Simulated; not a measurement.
# Cr (Im-3m): further runs, part 2 of 2

Earlier steps stand in the parts before.

## (3) Projected density of states, r2SCAN, collinear spin, ferromagnetic start

input.yaml

```yaml
crystal:
  lattice:
    - [-1.4844496776, 1.4844496776, 1.4844496776]
    - [1.4844496776, -1.4844496776, 1.4844496776]
    - [1.4844496776, 1.4844496776, -1.4844496776]
  atoms:
    - { symbol: Cr, position: [0.0, 0.0, 0.0], spin: 3.0 }
hamiltonian:
  xc: r2scan
  pseudopotentials: { kind: paw }
magnetization:
  spin_polarized: true
kpoints:
  mp_grid: { grid: [7, 7, 7] }
scf:
  occupations: { method: fermi_dirac, width: 0.05 }
  n_extra_bands: 6
output:
  forces: true
  stress: true
  eigenvalues: true
  dos: { projected: true, de: 0.05, nscf_kmesh: { grid: [11, 11, 11] } }
```

Potentials or basis: built-in PAW.

Launch:

```bash
dft run input.yaml --threads 2 --pin off --max-ram 5632MiB --backend cpu --events-out ev --progress --plain --runs-dir out
```

What it wrote:

```text
Warning: RAYON_NUM_THREADS=2 ignored (pool sized by the plan → 2); use --threads N
scf.n_extra_bands = 6 over 7 filled bands (N_el = 14.0): the run solves 13 bands
Engine: dft, aarch64-unknown-linux-gnu
Pseudopotentials: kind: paw
Pseudopotential: Cr, paw, valence charge 14, recommended cutoff 500 eV (meta_gga), Cr.paw
Functional definition: r2SCAN
  parameter k0 = 0.174
  parameter k1 = 0.065
  parameter a1 = 4.9479
  exchange = r2scan_x(k0 = k0, k1 = k1, a1 = a1)
  correlation = r2scan_c
Crystal: 1 atoms, lattice volume = 13.084 Å³
Basis set: ecut = 500 eV, 321 PW (Γ), exchange–correlation on 80×80×80 points (64 copies of the dense FFT grid, shifted against one another)
Bands: 13, of which v1, the nominal top of the filled ones, is band 7 counted from 1 (6 counted from 0)
Symmetry: 48 space group operations
Space group: Im-3m (ITA 229), of the structure as read, at distance tolerance 2.4e-5 Å
Magnetic group: BNS 229.140 (UNI 1642), of the structure as read, at distance tolerance 2.4e-5 Å
k-points: 20 of 343
Non-local potential: Cr, projectors of the file, l = 0: 3, l = 1: 2, l = 2: 3, l = 3: 1
PAW form: soft (Blöchl's): semilocal exchange-correlation on the pseudo side does not see the compensation charge
PAW frozen core: Cr, regenerated for the run's functional (the file was generated under x = pbe(κ = 0.804, μ = 0.2195149727645171), c = pbe(β = 0.06672455060314922))
PAW one-centre angular grid: Cr, 590 points (default); XC on 160 Gauss nodes
Initial density: superposition of atomic densities (chi_scale 0.1, normalization cell)
Starting moments: Σ|m| = 3 μB on 1 of 1 site
Initial wavefunctions: pseudopotential atomic-orbital guess
Functional: x = r2scan, c = r2scan; τ floored in thin density (d = 2e-4 eV/Å³)
SCF iter   1: F=—  HF=-3382.312997 eV  |F-HF|=—  |Δ(HF+E_count)|=         —  Δρ=1.41e-1 (↑1.41e-1 ↓5.49e-2)  dr2=3.63e0  dr2_τ=2.50e-2  dr2_m=4.28e-1  M=2.103 μB ∫|m|=2.103 μB  β_m=1.00  ethr=3.10e-3  ⟨swp⟩=3.7  Hψ=2346  notcnv=0
Mixer restart at iter 1: flushing history
[... 26 lines left out ...]
this state was not tested for a lower state beside it, because the mixer in use, unlike msr1, does not test its closes by its own steps (another_mixer; see scf.mixing.algorithm and scf.lower_state_search)
NSCF: frozen V_eff on 56 k-points
SCF converged after 22 iterations
Magnetization: 0.0000 μB (7.0000 up, 7.0000 down)
Absolute magnetization: 0.0000 μB (∫|ρ↑−ρ↓|, with the PAW one-centre terms)
Spin contamination: 0.0000 ħ² per cell (⟨S²⟩ above its minimum at these occupations)
Per-site moments (μB) at R_I (Å): [(2.2782481454262207e-5, 1.0605961834390063)]
Free energy (F): -3382.245987 eV
Harris-Foulkes:  -3382.245987 eV  (|F-HF|=3.64e-11)
Internal energy: -3382.235125 eV  (E = F + TS)
E sigma→0 (E₀):  -3382.240556 eV
Entropy (-TS):   -0.010862 eV (-10.862 meV/atom)
Fermi energy:    16.747804 eV
--- Per-component energies (eV) ---
  E_band       = -197.497860
  E_kinetic    = 340.176013
  E_local      = -1280.072911  (includes V_loc(G=0)·N_el)
  E_nonlocal   = 77.629184
  E_hartree    = 548.054022
  E_xc         = -136.791172
  E_vxc        = -198.982817  (∫ρ·V_xc dr)
  E_paw        = -1201.172378  (= ΣΔE_a)
  E_vpaw       = -244.907638  (= ΣTr[D̂ρ^β])
  E_aug_tail   = 0.000197  (compensation charges beyond the density's cutoff)
  E_vtau       = 12.552044  (kinetic-family band-sum trace: ∫τ·v_τ [+ j·A + Jᵃ·Aᵃ] dr)
  E_ewald      = -1729.785753
  E_core_change = -0.272327  (= ΣΔE_core)
  E_smearing   = -0.010862  (= −TS)
  E_closure    = 0.000000  (closes the sum)
  Σ components = -3382.245987   (vs F -3382.245987, Δ=0.00e0)
--- Forces (eV/Å), atoms counted from 1 ---
  atom   1  Cr    -0.00000000     0.00000000     0.00000000
  max |Σ_I F_I| component: 1.25e-31 eV/Å
--- Stress (GPa, compression-positive) ---
      -29.267057      -0.000000       0.000000
        0.000000     -29.267057      -0.000000
        0.000000       0.000000     -29.267057
  P = ⅓ Tr σ = -29.2671 GPa (-292.671 kbar)
--- Band table (eV; the first three rows and the last of 40) ---
  k-point 0 ↑: bands = ["-58.0258", "-27.7329", "-27.7329", "-27.7329", "8.7454", "15.8661", "15.8661", "15.8661", "17.9809", "17.9809", "38.8541", "38.8541", "38.8541"]
  k-point 1 ↑: bands = ["-58.0014", "-27.8582", "-27.7726", "-27.7333", "9.5632", "15.5847", "15.7854", "16.3822", "17.7262", "18.0045", "36.3191", "38.1226", "39.1010"]
  k-point 2 ↑: bands = ["-57.9463", "-28.1339", "-27.8609", "-27.7343", "11.5176", "14.9952", "15.5780", "17.6566", "17.6797", "18.1046", "31.1728", "35.6448", "39.5089"]
  k-point 19 ↓: bands = ["-57.8118", "-28.1843", "-28.1617", "-28.1617", "13.2366", "13.2720", "18.3240", "18.3240", "18.6328", "24.7323", "27.4902", "27.4902", "32.8731"]
```

It took 3.4 s on 2 threads of Arm Neoverse V2, shared host; peak memory 0.29 GiB.

Results:

```
Free energy                          : -3382.2460 eV
Pressure                             : -29.3 GPa
Band gap on the k mesh               : none (metal or under the smearing width)
Net moment                           : 0.00 μB per cell
Absolute moment                      : 0.00 μB per cell
Density of states at the Fermi level : 0.62 states/eV per cell
```

Levels at points of the mesh, in eV from the Fermi level:
Spin up:
```
           k point  band 3  band 4  band 5  band 6  band 7  band 8  band 9  band 10  band 11  band 12
(0.00, 0.00, 0.00)  -44.48  -44.48   -8.00   -0.88   -0.88   -0.88    1.23     1.23    22.11    22.11
```
Spin down:
| k point | band 4 | band 5 | band 6 | band 7 | band 8 | band 9 | band 10 | band 11 |
| --- | --- | --- | --- | --- | --- | --- | --- | --- |
| (0.00, 0.00, 0.00) | -44.48 | -8.00 | -0.88 | -0.88 | -0.88 | 1.23 | 1.23 | 22.11 |

States per cell in windows of 1 eV (zero at the Fermi level; states under -8 eV left out):
| from (eV) | up | down | Cr 3d down | Cr 3d up | Cr 4s up | Cr 4s down |
| --- | --- | --- | --- | --- | --- | --- |
| -8.0 | 0.02 | 0.02 | 0.00 | 0.00 | 0.02 | 0.02 |
| -7.0 | 0.05 | 0.05 | 0.00 | 0.00 | 0.04 | 0.04 |
| -6.0 | 0.08 | 0.08 | 0.01 | 0.01 | 0.06 | 0.06 |
| -5.0 | 0.17 | 0.17 | 0.08 | 0.08 | 0.08 | 0.08 |
| -4.0 | 0.55 | 0.55 | 0.46 | 0.46 | 0.08 | 0.08 |
| -3.0 | 0.67 | 0.67 | 0.65 | 0.65 | 0.01 | 0.01 |
| -2.0 | 1.10 | 1.10 | 1.02 | 1.02 | 0.05 | 0.05 |
| -1.0 | 0.37 | 0.37 | 0.32 | 0.32 | 0.02 | 0.02 |
| 0.0 | 0.75 | 0.75 | 0.74 | 0.74 | 0.01 | 0.01 |
| 1.0 | 1.38 | 1.38 | 1.35 | 1.35 | 0.02 | 0.02 |
| 2.0 | 0.29 | 0.29 | 0.21 | 0.21 | 0.06 | 0.06 |
| 3.0 | 0.17 | 0.17 | 0.07 | 0.07 | 0.07 | 0.07 |
| 4.0 | 0.15 | 0.15 | 0.03 | 0.03 | 0.06 | 0.06 |
| 5.0 | 0.12 | 0.12 | 0.02 | 0.02 | 0.04 | 0.04 |
| 6.0 | 0.09 | 0.09 | 0.01 | 0.01 | 0.02 | 0.02 |
| 7.0 | 0.04 | 0.04 | 0.00 | 0.00 | 0.01 | 0.01 |

Caveat: the k mesh is coarse (spacing up to 0.43 Å⁻¹), so the values aren't converged; the magnetic or orbital state may not be the lowest; the starting moments collapsed, and a magnetic state may lie lower; the pressure on the cell as given is tens of GPa; the PAW data sets come from PBE, with cores solved anew for the run's functional, which leaves a small shift of forces and pressure; the density of states is complete only up to the lowest level of the last band computed; the starting moments weren't kept.
